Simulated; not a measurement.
Pt: equation of state with r2SCAN

Pt:

```
CELL_PARAMETERS angstrom
-1.58422 1.58422 1.58422
1.58422 -1.58422 1.58422
1.58422 1.58422 -1.58422
ATOMIC_POSITIONS crystal
Pt 0.00000 0.00000 0.00000
```

This isn't the form of Pt at room conditions, which is fcc.

- Program: an electronic-structure code
- Task: equation of state
- Functional: r2SCAN
- Potentials or basis: all-electron LAPW, scalar-relativistic
- Basis error allowed: 0.001 eV/atom
- k mesh: 12 × 12 × 12
- Occupations: fermi-dirac, width 0.05 eV
- Spin: no spin polarisation

```yaml
Equilibrium_volume: 15.46 Å³/atom
Bulk_modulus: 261 GPa
Pressure_derivative_of_the_bulk_modulus: 5.5
```

Energy against volume, from the lowest point:
| volume (Å³/atom) | energy (meV/atom) |
| --- | --- |
| 14.950 | 14.06 |
| 15.268 | 1.24 |
| 15.586 | 0.00 |
| 15.904 | 8.92 |
| 16.222 | 26.73 |
| 16.540 | 52.30 |
| 16.858 | 84.64 |

All runs of the series together: 2.6 min on 1 thread of Arm Neoverse N1 (shared host).

The run has no spin-orbit coupling, so splittings on Pt are missing.
